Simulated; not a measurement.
## NbTe2 under changes of volume

One of the cells (28.563 Å³/atom); the others are scaled copies at fixed shape and fractional positions:

```xyz
3
Lattice="3.7205 0.0000 0.0000 -1.8602 3.2220 0.0000 0.0000 0.0000 7.1483" Properties=species:S:1:pos:R:3 pbc="T T T"
Te    0.0000    2.1480    1.8183
Te    1.8602    1.0740    5.3300
Nb    0.0000    0.0000    0.0000
```

Measurements of this composition are mostly on another form, of space group No. 12.

```yaml
Program: an electronic-structure code
Functional: r2SCAN
Potentials_or_basis: built-in PAW
Cutoff: "500 eV (not typed: the program's choice for these potentials)"
k_mesh: 8 × 8 × 4
Occupations: fermi-dirac, width 0.05 eV
Spin: no spin polarisation
```

```csv
volume (Å³/atom),energy over the lowest point (meV/atom),pressure (GPa),largest force (eV/Å)
26.849,20.19,4.8,0.707
27.421,6.93,2.8,0.425
27.992,0.43,1.0,0.163
28.563,0.00,-0.6,0.080
29.134,5.03,-2.1,0.306
29.706,?,?,?
30.277,29.28,-4.5,0.712
```

**Question.** What does the run at 29.706 Å³/atom give?

**Answer.** Energy over the lowest point 14.96 meV/atom; pressure -3.4 GPa; largest force 0.516 eV/Å.

Worked out: A Birch-Murnaghan fit of order 3 (a polynomial in V^(-2/3)) to the other rows has its minimum at 28.32 Å³/atom with B0 = V·E''(V) = 79 GPa and B' = 4.3 at fixed shape and positions, which overstates the stiffness. It gives 14.96 meV/atom at 29.706 Å³/atom, against the run's 14.96, and -dE/dV = -3.4 GPa, against -3.4.

Energies are extrapolated to zero smearing.

Caveats: the PAW data sets come from PBE, with cores solved anew for the run's functional, which leaves a small shift of forces and pressure.

Run times: 7 timed runs behind this (r2SCAN single point; inputs of 3 atoms) took 6.9 to 11 s of wall time each (median 8.5 s), on one thread of Intel Xeon at 2.3 GHz. Launch command: `dft run input.yaml --threads 1 --pin off --max-ram 3584MiB --backend cpu --events-out ev --progress --plain --runs-dir out`. The hosts were shared with other jobs. The program was a development build.
